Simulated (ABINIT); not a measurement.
The system is SiC (Moissanite 3C).

```
Si C
1.0
     0.00000    2.17900    2.17900
     2.17900    0.00000    2.17900
     2.17900    2.17900    0.00000
Si C
1 1
Direct
  0.00000 0.00000 0.00000
  0.75000 0.75000 0.75000
```

Program: ABINIT 10.8.3 (patched build). Alike in all runs: no spin polarisation; cell as given; smearing fermi-dirac 0.05 eV.

Q: Order these runs on this cell by their pressure, lowest first.
A. level LDA; potentials or basis JTH PAW LDA v2.0; k mesh 6 × 6 × 6; cutoff (eV) 544; fine-grid cutoff 1088.46 eV
B. level BLYP; potentials or basis JTH PAW PBE v2.0; k mesh 10 × 10 × 10; cutoff (eV) 544; fine-grid cutoff 1088.46 eV
C. level PBEsol; potentials or basis PseudoDojo NC SR PBEsol v0.4.1 standard; k mesh 8 × 8 × 8; cutoff (eV) 1007
D. level r2SCAN; potentials or basis SG15 NC PBE v1.2; k mesh 10 × 10 × 10; cutoff (eV) 1333
E. level OLYP; potentials or basis PseudoDojo NC SR PBE v0.4.1 standard; k mesh 10 × 10 × 10; cutoff (eV) 1116

A: A (-4.6 GPa), E (-2.2 GPa), C (-0.4 GPa), D (1.2 GPa), B (8.1 GPa).

Caveats: the potentials were made for another functional, which shifts forces and pressure (some runs); the PAW data sets were made with another functional, which shifts forces and pressure a little (some runs).

Runs at the PBE level aren't shown here.

Wall times with 2 atoms in the input: LDA single point, 3 s; PBEsol single point, 9.6 s; BLYP band structure, 32 s; OLYP band structure, 52 s; r2SCAN band structure, 5.3 min. They ran on one thread of Arm Neoverse V1. Launch command: `abinit run.abi > log 2>&1`. The times give a sense of scale, and aren't a controlled comparison. The hosts were shared with other jobs.
